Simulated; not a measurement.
Runs of the program on NiO2. Symmetry: C2/m, No. 12, monoclinic system. The conventional cell has a = 4.875 Å, b = 2.814 Å, c = 4.802 Å, α = 90.00°, β = 109.55°, γ = 90.00°. Ni (site symmetry 2/m) is surrounded by 6 O at 1.92 to 1.95 Å. O (site symmetry m) is surrounded by 3 Ni at 1.92 to 1.95 Å.

| task | level | spin | U | fixed moment (μB) | k mesh | points for each segment of the path | hubbard projectors | double counting | gap on the mesh (eV) | pressure (GPa) | moment (μB) | largest force (eV/Å) |
| --- | --- | --- | --- | --- | --- | --- | --- | --- | --- | --- | --- | --- |
| single point | PBEsol | collinear, ferromagnetic start | - | 1.0 | 9 × 9 × 5 | - | - | - | - | (d) | 1.00 | 1.67 |
| single point | PBEsol | collinear, ferromagnetic start | - | - | 11 × 11 × 6 | - | - | - | 0.67 | -17.4 | 0.00 | 2.12 |
| single point | PBEsol | collinear, ferromagnetic start | - | 1.5 | 9 × 9 × 5 | - | - | - | - | -9.7 | 1.50 | 1.44 |
| single point | PBEsol | collinear, random start | - | - | 11 × 11 × 6 | - | - | - | 0.67 | -17.4 | 0.00 | 2.12 |
| band structure | PBEsol+U | collinear, ferromagnetic start | Ni d U = 4 eV | - | 11 × 11 × 6 | 14 | ortho-atomic (the default) | fll (the default) | (c) | -16.8 | 0.00 | 1.99 |
| band structure | PBEsol+U | collinear, ferromagnetic start | Ni d U = 3 eV | - | 11 × 11 × 6 | 14 | ortho-atomic (the default) | fll (the default) | 1.04 | -17.0 | 0.00 | 2.02 |
| single point | PBEsol | collinear, ferromagnetic start | - | 2.0 | 9 × 9 × 5 | - | - | - | - | (b) | 2.00 | 1.20 |
| single point | PBEsol | collinear, ferromagnetic start | - | 0.8 | 9 × 9 × 5 | - | - | - | - | (a) | 0.80 | 1.77 |

Alike in all rows: potentials or basis built-in PAW; cell as given; cutoff (eV) 420; smearing fermi-dirac 0.05 eV.

Task: Estimate the missing entries.

Result: (a) -13.8; (b) -6.4; (c) 1.03; (d) -12.7.

Caveats: the PAW data sets come from PBE, with cores solved anew for the run's functional, which leaves a small shift of forces and pressure; forces of over 1 eV/Å show positions far from the minimum, so gaps and moduli don't describe the material at rest; the total moment is fixed, so each spin has its own Fermi level (some runs); a cell with one magnetic atom can't hold antiferromagnetic order, which such compounds often take (some runs); the thresholds are loose for stress (some runs); the starting moments weren't kept (some runs); odd divisions of the mesh miss points on the zone boundary, where band edges often lie, so the gap on the mesh can be too wide (some runs).

A k mesh can miss the band edges.

Wall time of the runs with 3 atoms in the input: PBEsol single point (6 runs), 12 to 25 s each; PBEsol+U band structure (2 runs), 57 to 72 s each. They ran on 2 threads of AMD EPYC (Zen 3). Launch command: `dft run input.yaml --threads 2 --pin off --max-ram 5632MiB --backend cpu --events-out ev --progress --plain --runs-dir out`. Each time covers all that its run computed. The hosts were shared, and the program was a development build.
